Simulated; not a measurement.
Theory: DFT PBE, scalar-relativistic, plane waves, PAW, and for the lanthanide a 4f-in-core norm-conserving potential. Settings: cutoff 630 eV, Γ-centred meshes spaced at most about 0.3 Å⁻¹, and about 0.25 Å⁻¹ or finer for metals (2π included), Gaussian smearing. No spin polarisation.

Temperature and zero-point effects are left out.

Two relaxed structures of Dy3AlC:

1.

```
CELL_PARAMETERS angstrom
4.87404 0.00000 0.00000
0.00000 4.87404 0.00000
0.00000 0.00000 4.87404
ATOMIC_POSITIONS crystal
Dy 0.00000 0.50000 0.50000
Dy 0.50000 0.00000 0.50000
Dy 0.50000 0.50000 0.00000
Al 0.00000 0.00000 0.00000
C 0.50000 0.50000 0.50000
```

2.

```
CELL_PARAMETERS angstrom
3.35610 0.00000 0.00000
0.00000 4.87843 3.39351
0.00000 -4.87843 3.39351
ATOMIC_POSITIONS crystal
Dy 0.00000 0.21284 0.84030
Dy 0.00000 0.84030 0.21284
Dy 0.00000 0.37578 0.37578
Al 0.50000 0.74909 0.74909
C 0.50000 0.05364 0.05364
```

Problem. Which is lower in energy, and by how much?

Solution. Cell 1 is lower, by 0.32 eV/atom. Cell 1 has the antiperovskite type, space group Pm-3m (No. 221), 23.2 Å³/atom and no gap on its mesh; cell 2 has space group Amm2 (No. 38), 22.2 Å³/atom and no gap. Counting Al or Dy atoms around C (for each partner element, those within 1.25 times its shortest distance or 1.15 times the sum of covalent radii, where it is the nearest in units of that sum or under 1.3), cell 1 has C 6 and cell 2 has C 7. The lower one is the more open, so pressure narrows the difference. In cell 1, Dy has 2 C at 2.44 Å, 4 Al at 3.45 Å and 8 Dy at 3.45 Å; around Al lie 12 Dy at 3.45 Å; around C lie 6 Dy at 2.44 Å. In cell 2, Dy on a site of symmetry m has 2 C at 2.48 Å, 1 Dy at 2.99 Å, 2 Al at 3.11 Å, 3 Dy at 3.23–3.36 Å and 3 Dy at 3.61–3.63 Å; Al is surrounded by 1 C at 2.07 Å and 6 Dy at 3.04–3.11 Å; around C lie 1 Al at 2.07 Å, 4 Dy at 2.48 Å and 2 Dy at 2.76 Å; 1 more site not described. Origin: cell 1, reached from a Materials Project cell, among other starts; cell 2, invented.

Cells relaxed within their symmetry can be saddle points.

The lanthanide is trivalent by construction, without f bands, f moments or other valences.
